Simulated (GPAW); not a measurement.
Write an ASE script for GPAW 26.7.0 that does the following.

```yaml
Task: single point
Functional: PBEsol
Dispersion: D4
Potentials_or_basis: PAW data sets generated in the run's folder for this functional
Cutoff: 600 eV
Basis: pw
k_mesh: 8 × 8 × 8
Occupations: improved-tetrahedron-method
Spin: no spin polarisation
Maxiter: 150
```

HgS:

```xyz
2
Lattice="0.0000 2.8275 2.8275 2.8275 0.0000 2.8275 2.8275 2.8275 0.0000" Properties=species:S:1:pos:R:3 pbc="T T T"
Hg    0.0000    0.0000    0.0000
S     2.8275    2.8275    2.8275
```

Measurements of this composition are mostly on another form, of space group No. 152.

The cell isn't the ideal one: volume scaled by 1.04.

The input as run:

run.py

```python
from ase import Atoms
from ase.calculators.mixing import SumCalculator
from ase.dft.bandgap import bandgap
from ase.io import write
from ase.units import Bohr, GPa
from dftd4.ase import DFTD4
from gpaw import GPAW, PW, setup_paths
from gpaw.elf import elf_from_dft_calculation

setup_paths.insert(0, '.')

atoms = Atoms(['Hg', 'S'],
              cell=[[0.0, 2.8274898036, 2.8274898036],
                    [2.8274898036, 0.0, 2.8274898036],
                    [2.8274898036, 2.8274898036, 0.0]],
              scaled_positions=[[0.0, 0.0, 0.0],
                                [0.5, 0.5, 0.5]],
              pbc=True)

calc = GPAW(mode=PW(600),
            xc='PBEsol',
            kpts={'size': (8, 8, 8), 'gamma': True},
            occupations={'name': 'improved-tetrahedron-method'},
            nbands=18,
            convergence={'density': 1e-05, 'energy': 1e-05},
            maxiter=150,
            txt='gpaw.txt')
atoms.calc = SumCalculator([calc, DFTD4(method='pbesol')])
energy = atoms.get_potential_energy()
forces = atoms.get_forces()
stress = atoms.get_stress()
calc.write('gs.gpw')
write('result.traj', atoms)
print(f'Energy: {energy:.6f} eV')
print('Forces (eV/A):')
print(forces.round(4))
print('Stress (GPa):', (stress / GPa).round(3))
print('Fermi level:', round(calc.get_fermi_level(), 4), 'eV')
print(f'Gap: {bandgap(calc)[0]:.4f} eV, direct: {bandgap(calc, direct=True)[0]:.4f} eV')

# fields on the real-space grid
write('density.cube', atoms, data=calc.get_pseudo_density() * Bohr**3)
write('potential.cube', atoms, data=calc.get_electrostatic_potential())
write('elf.cube', atoms, data=elf_from_dft_calculation(calc).data)
```

Potentials or basis: PAW data sets generated in the run's folder for this functional, pw.

Run with:

```sh
$ gpaw-setup -f PBEsol Hg S
$ OMP_NUM_THREADS=1 python run.py
```

It gave:

The pressure is -7.9 GPa and the band gap on the k mesh is none (metal or under the smearing width). The dispersion energy per atom is -0.214 eV.

Caveat: pairwise dispersion overbinds metals, which lowers pressure and volume.

Run time: 13 s on 1 thread of Intel(R) Xeon(R) 6975P-C (Granite Rapids), with other jobs on the host, peak memory 0.16 GiB.
